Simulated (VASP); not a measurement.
# BeTe: training a machine-learned force field on the fly

BeTe, F-43m (no. 216), 32 atoms in the cell. PBE, on-the-fly training of a machine-learned force field; PAW potentials Te, Be (PBE set).

Ensemble: NpT.

## Input

INCAR.step1:
```
GGA = PE
PREC = Normal
ENCUT = 330
EDIFF = 1E-5
NELM = 60
ALGO = Normal
LREAL = Auto
LASPH = T
ISMEAR = 0
SIGMA = 0.05
ISYM = 0
LWAVE = F
LCHARG = F
IBRION = 0
NSW = 4000
POTIM = 1.0
TEBEG = 210
TEEND = 910
MDALGO = 3
ISIF = 3
LANGEVIN_GAMMA = 10 10
LANGEVIN_GAMMA_L = 10
PMASS = 100
RANDOM_SEED = 51786 0 0
ML_LMLFF = T
ML_MODE = train
KPAR = 4
NCORE = 2
```

INCAR.step2:
```
GGA = PE
PREC = Normal
ENCUT = 330
EDIFF = 1E-5
NELM = 60
ALGO = Normal
LREAL = Auto
LASPH = T
ISMEAR = 0
SIGMA = 0.05
ISYM = 0
LWAVE = F
LCHARG = F
ML_LMLFF = T
ML_MODE = refit
KPAR = 4
NCORE = 2
```

KPOINTS:
```
k-points
0
Monkhorst-Pack
  2 2 2
```

POSCAR:
```
BeTe
1.0
    0.0000000000      5.5400000000      5.5400000000
    5.5400000000      0.0000000000      5.5400000000
   11.0800000000     11.0800000000      0.0000000000
Te Be
16 16
Direct
    0.3750000000      0.3750000000      0.1875000000
    0.3750000000      0.3750000000      0.4375000000
    0.3750000000      0.3750000000      0.6875000000
    0.3750000000      0.3750000000      0.9375000000
    0.3750000000      0.8750000000      0.1875000000
    0.3750000000      0.8750000000      0.4375000000
    0.3750000000      0.8750000000      0.6875000000
    0.3750000000      0.8750000000      0.9375000000
    0.8750000000      0.3750000000      0.1875000000
    0.8750000000      0.3750000000      0.4375000000
    0.8750000000      0.3750000000      0.6875000000
    0.8750000000      0.3750000000      0.9375000000
    0.8750000000      0.8750000000      0.1875000000
    0.8750000000      0.8750000000      0.4375000000
    0.8750000000      0.8750000000      0.6875000000
    0.8750000000      0.8750000000      0.9375000000
    0.0000000000      0.0000000000      0.0000000000
    0.0000000000      0.0000000000      0.2500000000
    0.0000000000      0.0000000000      0.5000000000
    0.0000000000      0.0000000000      0.7500000000
    0.0000000000      0.5000000000      0.0000000000
    0.0000000000      0.5000000000      0.2500000000
    0.0000000000      0.5000000000      0.5000000000
    0.0000000000      0.5000000000      0.7500000000
    0.5000000000      0.0000000000      0.0000000000
    0.5000000000      0.0000000000      0.2500000000
    0.5000000000      0.0000000000      0.5000000000
    0.5000000000      0.0000000000      0.7500000000
    0.5000000000      0.5000000000      0.0000000000
    0.5000000000      0.5000000000      0.2500000000
    0.5000000000      0.5000000000      0.5000000000
    0.5000000000      0.5000000000      0.7500000000
```

Commands (each step's output is kept before the next begins):
```
cat potpaw_PBE.64/Te/POTCAR potpaw_PBE.64/Be/POTCAR > POTCAR
cp INCAR.step1 INCAR
mpirun -np 8 vasp_std > vasp.out
cp ML_ABN ../ML_AB1
cp ML_FFN ../ML_FFB
cp ML_ABN ML_AB
cp INCAR.step2 INCAR
mpirun -np 8 vasp_std > vasp.out
cp ML_FFN ../ML_FF
```

## Result

- Force error on the training data (eV/Å): 0.0128
- Energy error on the training data (eV/atom): 0.00024
- Steps with first-principles forces: 115
- Steps in all: 4000

Stages of the training:

| From (K) | To (K) | Steps | With first-principles forces | Force error (eV/Å) |
|---|---|---|---|---|
| 210 | 910 | 4000 | 115 | 0.0136 |

The force field was trained in 4000 steps, 115 of them with a first-principles calculation.

VASP 6.6.1 took 2660 s on 8 cores (Intel Xeon 6975P-C (Granite Rapids)), a shared host.
